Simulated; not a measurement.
## SiGe: moving Ge off its site

SiGe, P6_3mc, a = 3.904 Å, c = 6.451 Å (as given, not relaxed at this level: -0.2 GPa, forces to 0.01 eV/Å). The structure is a Materials Project entry; whether it is the stable form wasn't checked. The program: PBEsol, PAW, 420 eV, Γ-centred 12×12×6 mesh on 4 atoms, Gaussian smearing 0.03 eV; no spin polarisation.

```yaml
crystal:
  lattice:
    - [3.90445, 0.00000, 0.00000]
    - [-1.95223, 3.38135, 0.00000]
    - [0.00000, 0.00000, 6.45078]
  atoms:
    - { symbol: Si, position: [0.66667, 0.33333, 0.87461] }
    - { symbol: Si, position: [0.33333, 0.66667, 0.37461] }
    - { symbol: Ge, position: [0.66667, 0.33333, 0.50039] }
    - { symbol: Ge, position: [0.33333, 0.66667, 0.00039] }
```

Atom 3 (Ge) moves by x along the unit vector (0.000, 0.000, 1.000), with its periodic images; all else is held. y is the free energy of the cell over the start, F the force along the path summed over the moved atoms.

```
 x (Å) y (meV) F (eV/Å)
-0.300    448.9      2.52
-0.200    221.4      2.00
-0.100     61.2      1.16
 0.000      0.0      0.01
 0.050     16.6     -0.69
 0.100        ?         ?
 0.150    166.7     -2.37
 0.200    309.8     -3.37
 0.250    504.8     -4.45
 0.300    758.2     -5.71
```

**Question.** Fit y = c1 x + c2 x² + c3 x³ to the energies of the other rows, give the force constant, and predict energy and force of the missing row.

**Answer.** Least squares on the rows shown. y = −17.422 x + 6689.0 x² + 5910.6 x³. The force constant is 2 c2 = 13.4 eV/Å² (for all images moving together, not for a lone atom). The force −dy/dx at the missing row is -1.50 eV/Å (computed -1.49). At x = 0.100 the fit asked for gives 71.1 meV. The run gave 70.6 meV, so the fit is 0.5 meV too high, within the rms miss on the fitted rows (1.5 meV).

Cost: 10 of the runs behind this (PBEsol single point; inputs of 4 atoms) took 7.7 to 13 s of wall time each (median 8.8 s), on 2 threads of Intel Xeon Platinum 8259CL (Skylake/Cascade Lake). Launch command: `dft run input.yaml --threads 2 --pin off --max-ram 5120MiB --backend cpu --events-out ev --progress --plain --runs-dir out`. The hosts were shared, so the times are rough. The program was a development build.
